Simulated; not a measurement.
Runs of the program on Ir. Symmetry: Fm-3m, No. 225, cubic system. The conventional cell has a = 3.831 Å, b = 3.831 Å, c = 3.831 Å, α = 90.00°, β = 90.00°, γ = 90.00°. Ir (site symmetry m-3m) has 12 Ir at 2.71 Å as nearest neighbours.

```csv
task,level,cell,k mesh,cutoff (eV),smearing,basis error allowed,mesh quality,gap on the mesh (eV),pressure (GPa),relaxed volume (Å³/atom)
relaxation of cell and atoms,revPBE+D4,relaxed,12 × 12 × 12,-,fermi-dirac 0.05 eV,0.001 eV/atom,not flagged,-,0.0,13.98
band structure,r2SCAN,as given,12 × 12 × 12,284,fermi-dirac 0.05 eV,0.001 eV/atom,not flagged,-,3.7,-
single point,PBE,as given,12 × 12 × 12,284,gaussian 0.016 eV,0.001 eV/atom,not flagged,none,11.0,-
single point,PBE,as given,7 × 7 × 7,263,fermi-dirac 0.04 eV,0.002 eV/atom,coarse,none,(a),-
relaxation of cell and atoms,PBEsol+D4,relaxed,12 × 12 × 12,-,fermi-dirac 0.05 eV,0.001 eV/atom,not flagged,-,0.0,13.84
single point,PBE,as given,12 × 12 × 12,284,gaussian 0.019 eV,0.001 eV/atom,not flagged,none,11.0,-
```

Alike in all rows: potentials or basis all-electron LAPW, scalar-relativistic; no spin polarisation.

Estimate the missing entries.

(a) 10.3.

Caveats: some runs use coarse meshes; spin-orbit coupling is left out, which moves the levels of the heavy elements (some runs); the k mesh is thin for a metal, which can move the energy by tens of meV per atom (some runs).

A k mesh can miss the band edges, and the runs leave out spin-orbit coupling on Ir.

A gap of «none» marks a metal or a gap under the smearing width.

Wall times: PBE single point (3 runs), 2.2 to 7.6 s each; r2SCAN band structure, 12 s; revPBE+D4 cell relaxation, 19 s; PBEsol+D4 cell relaxation, 23 s. They ran on one thread of Arm Neoverse V2. Launch command: `dft run input.yaml --threads 1 --pin off --max-ram 3072MiB --backend cpu --events-out ev --progress --plain --runs-dir out`. Each time covers all that its run computed. The hosts were shared, and the program was a development build.
